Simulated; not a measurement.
**A plane-wave run on MgTi2O5**

Input file of the program:

```yaml
crystal:
  lattice:
    - [1.87065261, 4.85920122, 0.0]
    - [1.87065261, -4.85920122, 0.0]
    - [0.0, 0.0, -9.98014395]
  atoms:
    - { symbol: Mg, position: [0.1943, 0.8057, 0.75] }
    - { symbol: Mg, position: [0.8057, 0.1943, 0.25] }
    - { symbol: Ti, position: [0.1341, 0.8659, 0.4343] }
    - { symbol: Ti, position: [0.8659, 0.1341, 0.9343] }
    - { symbol: Ti, position: [0.8659, 0.1341, 0.5657] }
    - { symbol: Ti, position: [0.1341, 0.8659, 0.0657] }
    - { symbol: O, position: [0.7775, 0.2225, 0.75] }
    - { symbol: O, position: [0.2225, 0.7775, 0.25] }
    - { symbol: O, position: [0.0458, 0.9542, 0.886] }
    - { symbol: O, position: [0.9542, 0.0458, 0.386] }
    - { symbol: O, position: [0.9542, 0.0458, 0.114] }
    - { symbol: O, position: [0.0458, 0.9542, 0.614] }
    - { symbol: O, position: [0.313, 0.687, 0.9362] }
    - { symbol: O, position: [0.687, 0.313, 0.4362] }
    - { symbol: O, position: [0.687, 0.313, 0.0638] }
    - { symbol: O, position: [0.313, 0.687, 0.5638] }
kpoints:
  mp_grid: { grid: [5, 5, 2], shift: [0.5, 0.5, 0.5] }
magnetization:
  spin_polarized: true
scf:
  occupations: { method: fermi_dirac, width: 0.0237 }
  lower_state_search: "off"
  max_iter: 200
hamiltonian:
  pseudopotentials: { kind: paw }
  xc: pbe
  hubbard:
    projectors: all-electron-ortho-atomic
    sites: [{ species: Ti, l: d, u_eff: 5.32 }]
basis:
  ecutwfc: 420
  fft_grid_basis: typed
output:
  forces: true
  stress: true
  eigenvalues: true
  bader: true
  populations: true
  elf: true
  write_potential: true
  volumetric_format: npy
  dos:
    e_range: [-12, 8]
    de: 0.05
    projected: { site_lists: { Mg: [Mg], O: [O], Ti: [Ti] } }
checkpoint:
  read: saved_state
```

The saved state is an earlier solution for the same cell, perhaps on another mesh. The state carries no moments; the state need not be the lowest.

Output (shortened):

```
SCF iter   1: F=—  Δρ=3.11e-3  dr2=4.62e-3  dr2_m=0.00e0  M=0.000 μB ∫|m|=0.000 μB
SCF iter   2: F=—  Δρ=2.21e-3  dr2=2.31e-3  dr2_m=0.00e0  M=0.000 μB ∫|m|=0.000 μB
SCF iter   3: F=—  Δρ=1.25e-4  dr2=8.07e-5  dr2_m=0.00e0  M=0.000 μB ∫|m|=0.000 μB
SCF iter   4: F=—  Δρ=3.85e-5  dr2=8.31e-6  dr2_m=0.00e0  M=0.000 μB ∫|m|=0.000 μB
SCF iter   5: F=—  Δρ=1.72e-5  dr2=2.73e-6  dr2_m=0.00e0  M=0.000 μB ∫|m|=0.000 μB
SCF iter   6: F=—  Δρ=1.11e-5  dr2=8.94e-7  dr2_m=0.00e0  M=0.000 μB ∫|m|=0.000 μB
SCF iter   7: F=-19526.0584 eV  Δρ=3.07e-6  dr2=5.72e-8  dr2_m=0.00e0  M=0.000 μB ∫|m|=0.000 μB
Magnetization: 0.0000 μB (64.0000 up, 64.0000 down)
Absolute magnetization: 0.0000 μB (∫|ρ↑−ρ↓|)
Spin contamination: 0.0000 ħ² per cell (⟨S²⟩ above its minimum at these occupations)
Per-site moments (μB) at R_I (Å): [(0.0, 0.8172), (0.0, 0.8172), (0.0, 0.7481), (0.0, 0.7481), (0.0, 0.7481), (0.0, 0.7481), (0.0, 0.8374), (0.0, 0.8374), (0.0, 0.7481), (0.0, 0.7481), (0.0, 0.7481), (0.0, 0.7481), (0.0, 0.8003), (0.0, 0.8003), (0.0, 0.8003), (0.0, 0.8003)]
Free energy (F): -19526.0584 eV
Harris-Foulkes:  -19526.0584 eV  (|F-HF|=1.14e-7)
Internal energy: -19526.0584 eV  (E = F + TS)
E sigma→0 (E₀):  -19526.0584 eV
Fermi energy:    8.9068 eV
--- Forces (eV/Å), atoms counted from 1 ---
  atom   1  Mg     0.0000     0.0025     0.0000
  atom   2  Mg     0.0000    -0.0025     0.0000
  atom   3  Ti     0.0000     0.1647     0.2010
  atom   4  Ti     0.0000    -0.1647     0.2010
  atom   5  Ti     0.0000    -0.1647    -0.2010
  atom   6  Ti     0.0000     0.1647    -0.2010
  atom   7  O      0.0000     0.1285     0.0000
  atom   8  O      0.0000    -0.1285     0.0000
  atom   9  O      0.0000     0.2072    -0.0728
  atom  10  O      0.0000    -0.2072    -0.0728
  atom  11  O      0.0000    -0.2072     0.0728
  atom  12  O      0.0000     0.2072     0.0728
  atom  13  O      0.0000    -0.0606    -0.1337
  atom  14  O      0.0000     0.0606    -0.1337
  atom  15  O      0.0000     0.0606     0.1337
  atom  16  O      0.0000    -0.0606     0.1337
--- Stress (GPa, compression-positive) ---
        7.9651       0.0000       0.0000
        0.0000       8.0396       0.0000
        0.0000       0.0000       6.1926
  P = ⅓ Tr σ = 7.3991 GPa (73.991 kbar)
--- Löwdin populations: 16 sites ---
  site symbol       q [e]    m [muB]
     0     Mg      8.3985     0.0000
     1     Mg      8.3985     0.0000
     2     Ti     10.4732     0.0000
     3     Ti     10.4732     0.0000
     4     Ti     10.4732     0.0000
     5     Ti     10.4732     0.0000
     6      O      7.0322     0.0000
     7      O      7.0322     0.0000
     8      O      6.8091     0.0000
     9      O      6.8091     0.0000
    10      O      6.8091     0.0000
    11      O      6.8091     0.0000
    12      O      6.8480     0.0000
    13      O      6.8480     0.0000
    14      O      6.8480     0.0000
    15      O      6.8480     0.0000
  spilling = 0.0048 (of n_electrons = 128.0000)
--- Bader charges: 16 sites ---
  site symbol  charge [e]  shift [e]    m [muB]
     0     Mg      1.7384     0.0055     0.0000
     1     Mg      1.7384     0.0055     0.0000
     2     Ti      2.4048     0.0049     0.0000
     3     Ti      2.4048     0.0049     0.0000
     4     Ti      2.4049     0.0049     0.0000
     5     Ti      2.4048     0.0049     0.0000
     6      O     -1.4247     0.0027     0.0000
     7      O     -1.4247     0.0027     0.0000
     8      O     -1.2411     0.0043     0.0000
     9      O     -1.2411     0.0043     0.0000
    10      O     -1.2411     0.0043     0.0000
    11      O     -1.2411     0.0043     0.0000
    12      O     -1.3206     0.0019     0.0000
    13      O     -1.3206     0.0019     0.0000
    14      O     -1.3206     0.0019     0.0000
    15      O     -1.3206     0.0019     0.0000
```

Origin: a database entry at a rescaled volume. Caveats: the input typed no starting moments.

Run time: the run behind this (16 atoms in its input) took 56 s of wall time on 2 threads (processor not recorded). The program was a development build.
